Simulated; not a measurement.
## Computed properties of GdIr2

```
Gd Ir
1.0
     0.00000    3.77500    3.77500
     3.77500    0.00000    3.77500
     3.77500    3.77500    0.00000
Gd Ir
2 4
Direct
  0.50000 0.50000 0.50000
  0.75000 0.75000 0.75000
  0.12500 0.12500 0.12500
  0.62500 0.12500 0.12500
  0.12500 0.12500 0.62500
  0.12500 0.62500 0.12500
```

Atoms are numbered in the order listed.

The cell is COD entry 2310173, as deposited and not checked against the literature; nothing was relaxed.

Semilocal functionals without a Hubbard term describe localised f shells poorly; where the shell is localised, the real material differs.

The magnetic state is the one reached from the start moments; no search over orders was made, so it needn't be the ground state.

Spin–orbit coupling is left out, though it moves levels of the heavy atoms by tenths of an eV or more.

Levels of theory: DFT, PBE, all-electron LAPW, scalar-relativistic; DFT, PBE, PAW with the program's default frozen-core files, scalar-relativistic.

For LAPW: a Γ-centred 8×8×8 k mesh, Fermi–Dirac smearing of 0.03 eV, basis error target 1 meV/atom, spin-polarised from start moments Gd1 7, Gd2 7 μB. PAW takes a cutoff of 420 eV at this cell. The runs share mesh, smearing and spin set-up. Values come from LAPW unless marked.

| Quantity | Value |
| --- | --- |
| Pressure at this cell | 4.58 GPa |
| Band gap | none: bands cross the Fermi level, a metal |
| Moment of the cell | 14.05 μB |
| Moments in the spheres | Gd1 6.97, Ir3 -0.04 μB |
| Density of states at the Fermi level (0.2 eV bin) | 2.15 states/eV per cell |
| Löwdin charges (with 0.62 e of the cell spilling out of the atomic basis, so their sizes and signs hang on that basis) | Gd1 -0.04, Ir3 0.17 e |
| Bader charges (from the PAW run) | Gd1 +1.48, Ir3 -0.74 e |
| Volume per atom | 17.93 Å³ |

Timing: of two timed runs behind this (inputs of 6 atoms), the shorter needed 51 s of wall time and the longer 6.5 min, on 2 threads (processor not recorded). The program was a development build.
